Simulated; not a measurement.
How far is PAW off for LaMnO3?

```yaml
crystal:
  lattice:
    - [3.88000, 0.00000, 0.00000]
    - [0.00000, 3.88000, 0.00000]
    - [0.00000, 0.00000, 3.88000]
  atoms:
    - { symbol: La, position: [0.00000, 0.00000, 0.00000] }
    - { symbol: Mn, position: [0.50000, 0.50000, 0.50000] }
    - { symbol: O, position: [0.50000, 0.50000, 0.00000] }
    - { symbol: O, position: [0.00000, 0.50000, 0.50000] }
    - { symbol: O, position: [0.50000, 0.00000, 0.50000] }
```

Atoms are numbered in the order listed.

The cell is COD entry 1542145, as deposited and not checked against the literature; nothing was relaxed. It is an old determination, and later ones may differ.

Semilocal functionals without U often leave such compounds metallic or with too small a gap, and the real magnetic order may differ.

The magnetic state is the one reached from the start moments; no search over orders was made, so it needn't be the ground state.

No spin–orbit coupling, which matters for the heavy atoms here.

All numbers are computed: DFT, PBE, PAW with the program's default frozen-core files, scalar-relativistic; DFT, PBE, all-electron PAW with datasets made for the crystal, scalar-relativistic; DFT, PBE, all-electron LAPW, scalar-relativistic.

For PAW: a Γ-centred 8×8×8 k mesh, Fermi–Dirac smearing of 0.05 eV, cutoff 420 eV, spin-polarised from start moments Mn2 4 μB. The crystal-made all-electron datasets (AE datasets) take a cutoff of 600 eV at this cell. LAPW targets a basis error of 1 meV/atom. The runs share mesh, smearing and spin set-up. Plane-wave (PAW) pressures include the program's estimate of the Pulay term.

Stress and pressure are positive in compression.

Spin–orbit coupling is left out, which moves gradients at and beside heavy atoms by some per cent and at worst by a factor of two.

In a metal, gradients converge slowly with the k mesh: the values move by tens of per cent from one mesh to another, at times in sign, so only the comparison on one mesh counts.

Levels count from the Fermi level.

| quantity | PAW | AE datasets | LAPW |
| --- | --- | --- | --- |
| pressure (GPa) | 2.99 | 2.98 | 2.99 |
| moment of the cell (μB) | 3.656 | 3.656 | 3.656 |
| highest filled spin-up level at X (eV) | -1.589 | -1.589 | -1.589 |
| lowest empty spin-up level at X (eV) | 0.486 | 0.488 | 0.488 |
| highest filled spin-up level at M (eV) | -0.685 | -0.684 | -0.684 |
| lowest empty spin-up level at M (eV) | 1.273 | 1.283 | 1.284 |
| field gradient Vzz at O3 (10²¹ V/m²) | 4.60 | 4.52 | – |

PAW's pressure differs from the LAPW value by about 0.01 GPa or less.

Time and hardware: 3 timed runs behind this (inputs of 5 atoms) took 21 to 84 s of wall time each, on 2 threads (processor not recorded). The program was a development build.
